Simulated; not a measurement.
# K2WO4: from the start to rest, part 2 of 2

Aim: in K2WO4, a database structure at a slightly changed volume, relax cell and atoms, then read levels, charges and fields where it ends.

DFT, PBE, no spin polarisation, plane waves, PAW. Relaxing cell and atoms. The steps go on from the part before.

## Step 6: Fields in real space

Maps in the plane spanned by a and c at height 0.689 along b (axes of the input's cell), one cell: a runs left to right (19 points from zero), c bottom to top (23 points), 90° apart. These are the smooth PAW fields, not the true ones near the nuclei.

Valence density. Ten steps from '0' (0.01 e/Å³) to '9' (6.99 e/Å³), finer at the low end (step k begins (100^(k/10) - 1)/99 of the way up):
```
2332100001233211111
1110000000011111111
1000000000000124442
2000000000000257775
4100011110001368887
4100123321001478887
3101246643101368886
2001468974200146664
0002479984200012331
0001469974200001110
0001246642100012221
1000123321000123432
2000001100000135553
2100000000000235654
2100000000001235654
2100000000001246775
4211000000112368987
5432100001234579997
6664210012466679997
7997410013689767876
8998420014799864445
7897410013689743234
4664210012456432113
```

ELF. Ten even steps from '0' (0.00) to '9' (0.88):
```
4776300003677510001
0121000000121000100
0000000000000048984
5000000000000599999
8100023321001899799
8200367764001898689
7002689986200799999
3004898898500389998
0005895598610014541
0005898898500000000
0002689987300023432
3000367763000367876
5100011110001578987
5200000000001478887
2100000000001234443
1000000000000124542
1132000000231168686
2576400003675267267
4898720026898547674
8789840048987835753
8459950048964872226
9889840048998983127
8999720026999862026
```

Atoms within 0.2 Å of the plane, in fractions of a and c: O at (0.33, 0.62), O at (0.09, 0.08), O at (0.62, 0.08), K at (0.84, 0.75).

Scans along the contacts give these minima of the density:

```csv
contact,length (Å),minimum at (fraction),density (e/Å³),ELF
W3–O7,1.794,deep in a PAW sphere,–,–
K11–O6,2.699,0.50,0.121,0.04
```

```
fraction  W3–O7  K11–O6
     0.2   5.24    2.91
     0.3   4.25     1.1
     0.4   2.52   0.287
     0.5   1.55   0.121
     0.6   1.69   0.205
     0.7   2.92   0.668
     0.8   5.09    2.53
```

(Smooth valence density in e/Å³ at fractions of each contact.)

## Step 7: Summary of results

What follows sums up all 2 parts.

```
                                      quantity                                                                       value
                                         moves                                                                           6
                                 energy gained                                                               15.1 meV/atom
                                  largest move                                                                  0.10 Å (O)
          space group (0.01 Å), before / after                                                                 C2/m / C2/m
                                          cell  a = 6.255 Å, b = 7.011 Å, c = 7.682 Å, α = 66.74°, β = 90.00°, γ = 116.50°
                                        volume                                                      19.32 Å³/atom (+0.6 %)
                           pressure at the end                                                                    0.00 GPa
formation energy (elements from separate runs)                                                               -2.22 eV/atom
                                    gap (mesh)                                                           4.56 eV, indirect
                              least direct gap                                                                     4.70 eV
```

In words: The volume grew by 0.6 %, and the largest move of an atom is 0.10 Å apart from the change of the cell; the energy fell by 15.1 meV per atom. The run held to 4 symmetry operations, so a lower structure without them is not ruled out. It is gapped: 4.56 eV, with the least direct gap at 4.70 eV; within 0.7 eV of the edges the states project mainly on O p (98 %) below and W d (36 %), K s (24 %) and O p (22 %) above. Spin-orbit coupling is left out, and with elements this heavy it can move the gap by tenths of an eV. At the density minimum between K and O (2.70 Å) the ELF is 0.04 and the density 0.12 e/Å³, a closed-shell (ionic or weak) contact. Set against separate runs on the elements (O2 molecule, W bcc, K bcc), it forms at -2.22 eV per atom, so it is bound against them, though other compounds may compete.

These are semilocal Kohn-Sham gaps, which aren't the measured quantity. Such gaps usually fall short of the measured ones.

Run time: the run behind this (14 atoms in its input) took 1.8 min on 2 threads (processor not recorded). Launch command: `dft run input.yaml --threads 2 --pin off --max-ram 3584MiB --backend cpu --events-out ev --progress --plain --runs-dir out`. The program was a development build.
